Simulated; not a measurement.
Relaxing ZrH$_{2}$

The calculation used an electronic-structure code, DFT PBE, scalar-relativistic, plane waves, PAW. Settings: 420 eV cutoff, 16×16×16 k-mesh, Gaussian smearing of 0.10 eV, no spin polarisation.

What was changed: relaxed at 12 GPa.

Other phases may be more stable at this pressure.

Input:

```yaml
crystal:
  lattice:
    - [-1.7255734159, 1.7255734159, 2.1381294351]
    - [1.7255734159, -1.7255734159, 2.1381294351]
    - [1.7255734159, 1.7255734159, -2.1381294351]
  atoms:
    - { symbol: Zr, position: [0.0, 0.0, 0.0] }
    - { symbol: H, position: [0.75, 0.25, 0.5] }
    - { symbol: H, position: [0.25, 0.75, 0.5] }
basis:
  ecutwfc: 420
kpoints:
  mp_grid: { grid: [16, 16, 16] }
hamiltonian:
  xc: pbe
scf:
  occupations: { method: gaussian, width: 0.1 }
output:
  forces: true
  stress: true
  eigenvalues: true
relax:
  adjacent_minimum: "off"
  f_tol: 0.008
  max_steps: 50
  cell: { stress_tol: 0.08, p_target: 12.0 }
```

F is the free energy. Steps run on the plane waves of an earlier cell, but the last one, and at times one on the way, on a freshly chosen basis, so a repeated geometry can differ a little in energy. The relaxation lowers the enthalpy F + PV at the target pressure, so F itself can rise.

Steps:

```
step F − F(1) (eV) largest force component (eV/Å) V (Å³/atom) P (GPa)
   1         0.0000                           0.000        8.489    12.48
   2        -0.0130                           0.000        8.543    10.99
   3        -0.0004                           0.000        8.485    12.18
   4        -0.0028                           0.000        8.495    12.00
   5        -0.0028                           0.000        8.495    12.00
```

Relaxed structure:

```cif
data_structure
_symmetry_space_group_name_H-M 'P 1'
_symmetry_Int_Tables_number 1
_cell_length_a 3.2396
_cell_length_b 3.2396
_cell_length_c 3.2396
_cell_angle_alpha 115.171
_cell_angle_beta 115.171
_cell_angle_gamma 98.590
_cell_volume 25.49
loop_
_atom_site_label
_atom_site_type_symbol
_atom_site_fract_x
_atom_site_fract_y
_atom_site_fract_z
_atom_site_occupancy
Zr1 Zr 0.00000 0.00000 0.00000 1
H1 H 0.75000 0.25000 0.50000 1
H2 H 0.25000 0.75000 0.50000 1
```

Symmetry: I4/mmm, No. 139, tetragonal system. Conventional cell: a = 3.473 Å, b = 3.473 Å, c = 4.226 Å, α = 90.00°, β = 90.00°, γ = 90.00°. Zr (site symmetry 4/mmm) has 8 H at 2.03 Å as nearest neighbours. Around H (site symmetry -4m2) lie 4 Zr at 2.03 Å and 2 H at 2.11 Å.

The run converged. The run took about 30 core-seconds.